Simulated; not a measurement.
# One structure type (Fd-3m), one member withheld

The calculation used DFT, r2SCAN, all-electron LAPW, scalar-relativistic.

All cells have space group Fd-3m and are held fixed (conventional cell and sites). Prototypes and MP cells are computed structures that needn't be known or stable phases of these compounds. Gaps are the smallest over the k mesh and a high-symmetry path; Bader charges come from PAW runs of the same cells. Semilocal functionals give too small gaps and can close them; gaps under 0.4 eV may also close off the mesh.

No spin–orbit coupling, which matters for the heavy atoms here.

LiGa: a = 6.16 Å, b = 6.16 Å, c = 6.16 Å; Li 8a (0.500 0.000 0.500), Ga 8b (0.000 0.000 0.500); 12×12×12 mesh, smearing 0.05 eV, MP-relaxed cell mp-1307
NaIn: a = 7.32 Å, b = 7.32 Å, c = 7.32 Å; Na 8b (0.000 0.000 0.500), In 8a (0.500 0.000 0.500); 9×9×9 mesh, smearing 0.05 eV, MP-relaxed cell mp-20628
LiIn: a = 6.81 Å, b = 6.81 Å, c = 6.81 Å; Li 8a (0.500 0.000 0.500), In 8b (0.000 0.000 0.500); 9×9×9 mesh, smearing 0.05 eV, MP-relaxed cell mp-22460

| compound | P (GPa) | gap (eV) | Bader charges (e) |
| --- | --- | --- | --- |
| LiGa | 0.2 | none | Li +0.85, Ga -0.85 |
| NaIn | 0.1 | none | Na +0.78, In -0.78 |

Predict the row of LiIn (its pressure aside) (no spin polarisation).

Gap (eV): none, Bader charges (e): Li +0.87, In -0.87.

Run times: 6 timed runs behind this (inputs of 4 atoms) took 41 to 66 s of wall time each (median 48 s), on one thread of Arm Neoverse V1 (where recorded). Launch command of the longest: `dft run input.yaml --threads 1 --pin off --max-ram 4096MiB --backend cpu --events-out ev --progress --plain --runs-dir out`. Some hosts were shared, so the times are rough. The program was a development build.
